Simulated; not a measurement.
**Structure relaxation of Ni₃Te₂**

These are results of an electronic-structure code, DFT PBE, scalar-relativistic, plane waves, PAW, not measurements. Cutoff 420 eV, Γ-centred k mesh, Gaussian smearing, no spin polarisation in the final step.

The start is a database structure of Ni₃Te₂, space group P2_1/m (No. 11).

```xyz
10
Lattice="6.0699 0.0000 0.0000 0.0000 3.7864 0.0000 -0.1561 0.0000 7.5240" Properties=species:S:1:pos:R:3 pbc="T T T"
Ni    1.6637    2.8398    4.7602
Ni    4.2501    0.9466    2.7638
Ni   -0.0091    2.8398    2.8014
Ni    5.9228    0.9466    4.7226
Ni    5.8939    2.8398    6.5843
Ni    0.0199    0.9466    0.9397
Te    4.3835    2.8398    0.9139
Te    1.5303    0.9466    6.6102
Te    4.2414    2.8398    4.6496
Te    1.6723    0.9466    2.8745
```

Steps on the 4×4×2 mesh (10 atoms). 4 of 4 steps are shown, and the free energy counts from the last. Trial steps that were taken back and renewals of the plane-wave basis can be among the rows.

```tsv
step	ΔF (meV/atom)	V (Å³/atom)	P (GPa)	largest force component (eV/Å)
1	6.7	17.29	3.43	0.424
2	0.4	17.73	0.07	0.042
3	0.1	17.75	-0.04	0.014
4	0.0	17.75	-0.04	0.014
```

A final relaxation ran on a 6×10×6 mesh. The relaxed crystal, P2_1/m (No. 11):

Space group P2_1/m (No. 11). a = 6.126 Å, b = 3.819 Å, c = 7.576 Å, α = 90.00°, β = 91.45°, γ = 90.00°
```tsv
atom	site	symmetry	x	y	z
Ni	2e	m	0.2884	0.7500	0.6347
Ni	2e	m	0.0090	0.7500	0.3715
Ni	2e	m	0.9928	0.7500	0.8759
Te	2e	m	0.7228	0.7500	0.1205
Te	2e	m	0.7125	0.7500	0.6168
```

For Ni₃Te₂, the volume per atom is 17.72 Å³. The density is 8.08 g/cm³. The energy over the elements is -0.16 eV/atom and the gap on the 6×10×6 mesh is 0 eV (a metal).

Energies over the elements count from the elements' standard structures at the same level, with no empirical corrections.

The final run used a 6×10×6 mesh on its 10-atom cell and 0.10 eV smearing. For metals, differences of a few meV/atom aren't resolved. Spin–orbit coupling is left out.

A structure relaxed within its symmetry needn't be a true minimum.

Cost: 3 runs of about 25 core-minutes in all, on Arm Neoverse V1 (shared hosts).